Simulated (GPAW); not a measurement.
The system is Al3Cu.

```
CELL_PARAMETERS angstrom
3.92415 0.00000 0.00000
0.00000 3.92415 0.00000
0.00000 0.00000 3.92415
ATOMIC_POSITIONS crystal
Cu 0.00000 0.00000 0.00000
Al 0.50000 0.50000 0.00000
Al 0.50000 0.00000 0.50000
Al 0.00000 0.50000 0.50000
```

The cell comes from a database or a generator and needn't be the stable form of this composition.

| Property | Result |
| --- | --- |
| Program | GPAW 26.7.0 |
| Task | relaxation of cell and atoms |
| Functional | PBEsol |
| Dispersion | D4 |
| Potentials or basis | PAW data sets generated in the run's folder for this functional |
| Cutoff | 600 eV |
| Basis | pw |
| k mesh | 7 × 7 × 7 |
| Occupations | fermi-dirac, width 0.05 eV |
| Spin | no spin polarisation |

At the start: pressure -4.3 GPa; volume 15.11 Å³/atom.

Question: Where does the relaxation end?

Answer: Over 4 steps the energy falls by 9.0 meV/atom and the volume is 14.46 Å³/atom (-4.3 %); space group Pm-3m (No. 221, to 0.05 Å).

The path:
```tsv
step	energy change (eV)	largest force (eV/Å)	pressure (GPa)	volume (Å³)
1	0.0000	0.0000	-4.28	60.43
2	-0.0067	0.0000	-3.89	60.17
3	-0.0359	0.0000	0.24	57.71
4	-0.0360	0.0000	-0.01	57.84
```

Final structure:
```
CELL_PARAMETERS angstrom
3.86727 0.00000 0.00000
0.00000 3.86727 0.00000
0.00000 0.00000 3.86727
ATOMIC_POSITIONS crystal
Cu 0.00000 0.00000 0.00000
Al 0.50000 0.50000 0.00000
Al 0.50000 0.00000 0.50000
Al 0.00000 0.50000 0.50000
```

Caveat: with this Cu data set, volumes or pressures lay over 1.5 % or 2 GPa off other programs in two to four cells of ten; the real-space grid changes only in steps as the cell moves; pairwise dispersion overbinds metals, which lowers pressure and volume.

Cost: the PBEsol+D4 cell relaxation behind this (4 atoms in its input) took 86 s of wall time on one thread of Arm Neoverse V1. The host was shared with other jobs.
